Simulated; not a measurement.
## Contact densities of NbRu against volume

```yaml
crystal:
  lattice:
    - [3.18400, 0.00000, 0.00000]
    - [0.00000, 3.18400, 0.00000]
    - [0.00000, 0.00000, 3.18400]
  atoms:
    - { symbol: Nb, position: [0.00000, 0.00000, 0.00000] }
    - { symbol: Ru, position: [0.50000, 0.50000, 0.50000] }
```

Atoms are numbered in the order listed.

The conventional cell has a = 3.184 Å, b = 3.184 Å, c = 3.184 Å, α = 90.00°, β = 90.00°, γ = 90.00°. Around Nb (atom 1) lie 8 Ru at 2.76 Å. Ru (atom 2) has 8 Nb at 2.76 Å as nearest neighbours.

The cell is COD entry 1523398, as deposited and not checked against the literature; nothing was relaxed.

Spin polarisation is left out, and whether a magnetic state lies lower isn't shown here.

Theory: DFT, PBE, all-electron PAW with datasets made for the crystal, scalar-relativistic.

Numerical set-up: a Γ-centred 11×11×11 k mesh, Fermi–Dirac smearing of 0.03 eV, cutoff 260 eV (chosen by the program for this cell), no spin polarisation.

The contact density is the mean electron density over the nuclear volume; its changes set Mössbauer isomer shifts. Changes below are taken from the unscaled cell, where it is 540987 e/Å³ at Nb1, 719532 e/Å³ at Ru2.

The datasets are made afresh for each cell, so very small changes are uncertain.

Q: Does compression raise or lower the contact density at Nb1?

A: It raises it, by 4.89 e/Å³ over the whole range.

Q: Tabulate the changes with volume.

A: 
```json
{"V/V(cell)": "0.9405", "P (GPa)": "13.3", "Δρ(0) Nb1 (e/Å³)": "2.54", "Δρ(0) Ru2 (e/Å³)": "4.99"}
{"V/V(cell)": "1.0000", "P (GPa)": "-2.4", "Δρ(0) Nb1 (e/Å³)": "0.00", "Δρ(0) Ru2 (e/Å³)": "0.00"}
{"V/V(cell)": "1.0600", "P (GPa)": "-13.8", "Δρ(0) Nb1 (e/Å³)": "-2.35", "Δρ(0) Ru2 (e/Å³)": "-4.64"}
```

Run times: 3 timed runs behind this (inputs of 2 atoms) took 8.8 to 15 s of wall time each, on one thread (processor not recorded). The program was a development build.
